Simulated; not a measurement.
Runs of the program on InSe. It takes space group R3m (No. 160, trigonal). Conventional cell: a = 4.000 Å, b = 4.000 Å, c = 25.320 Å, α = 90.00°, β = 90.00°, γ = 120.00°. In (site symmetry 3m) has 3 Se at 2.63 Å and 1 In at 2.82 Å as nearest neighbours. In (site symmetry 3m) has 3 Se at 2.64 Å and 1 In at 2.82 Å as nearest neighbours. Se (site symmetry 3m) has 3 In at 2.63 Å as nearest neighbours. Around Se (site symmetry 3m) lie 3 In at 2.64 Å.

```tsv
task	level	potentials or basis	spin	fixed moment (μB)	cell	k mesh	cutoff (eV)	smearing	search for lower states	other functionals evaluated on the density	sphere radius (all atoms)	basis error allowed	other keys	mesh quality	gap on the mesh (eV)	pressure (GPa)	moment (μB)	largest force (eV/Å)
single point	PBE	all-electron LAPW, scalar-relativistic	off	-	as given	4 × 4 × 4	239	fermi-dirac 0.04 eV	-	-	-	0.003 eV/atom	-	coarse	0.44	3.0	-	0.35
single point	r2SCAN+D4	all-electron LAPW, non-relativistic	collinear, ferrimagnetic start	-	volume scaled by 0.92	8 × 8 × 8	293	gaussian 0.01 eV	off	revPBE, LDA, PBE	-	0.001 eV/atom	-	not flagged	1.45	(b)	0.00	0.90
band structure	PBEsol+D3(BJ)	all-electron PAW datasets made for the crystal	collinear, ferromagnetic start	1.0	as given	8 × 8 × 8	340	gaussian 0.15 eV	off	-	-	-	-	not flagged	-	-0.3	-	0.18
projected density of states	PBEsol+D3(BJ)	all-electron LAPW, point nuclei	non-collinear, ferrimagnetic start	-	as given	6 × 6 × 6	610	fermi-dirac 0.1 eV	-	-	0.922 Å	0.002 eV/atom	hamiltonian.pseudopotentials.lapw.muffin_tin_radii = 0.922	not flagged	0.35	-1.4	0.00	0.29
single point	r2SCAN+D3(BJ)	all-electron LAPW, scalar-relativistic	off	-	volume scaled by 1.25	8 × 8 × 8	225	tetrahedron	-	-	-	0.001 eV/atom	-	not flagged	(a)	-6.9	-	1.23
```

**Question.** Estimate the missing entries.

**Answer.** (a) 0.31; (b) 8.0.

Caveats: some runs use coarse meshes; spin-orbit coupling is left out, which moves the levels of the heavy elements (some runs); the starting moments weren't kept (some runs); relativity is left out, which matters for the heavier elements (some runs); the total moment is fixed, so each spin has its own Fermi level (some runs); with tetrahedron occupations forces and stress needn't match the slope of the energy (some runs); the dispersion damping was fitted for another functional or another form of the correction (some runs).

A k mesh can miss the band edges, and the runs leave out spin-orbit coupling on In, Se.

The runs don't all hold the same shells in valence.

Run times: 5 timed runs behind this (inputs of 4 atoms) took 14 s to 18 min of wall time each (median 2.3 min), on 2 threads of Arm Neoverse V2. For example: PBE single point, 14 s; r2SCAN+D3(BJ) single point, 79 s; PBEsol+D3(BJ) band structure, 2.3 min; r2SCAN+D4 single point, 4.3 min. Launch command: `dft run input.yaml --threads 2 --pin off --max-ram 6144MiB --backend cpu --events-out ev --progress --plain --runs-dir out`. The times give a sense of scale, and aren't a controlled comparison. The hosts were shared, and the program was a development build.
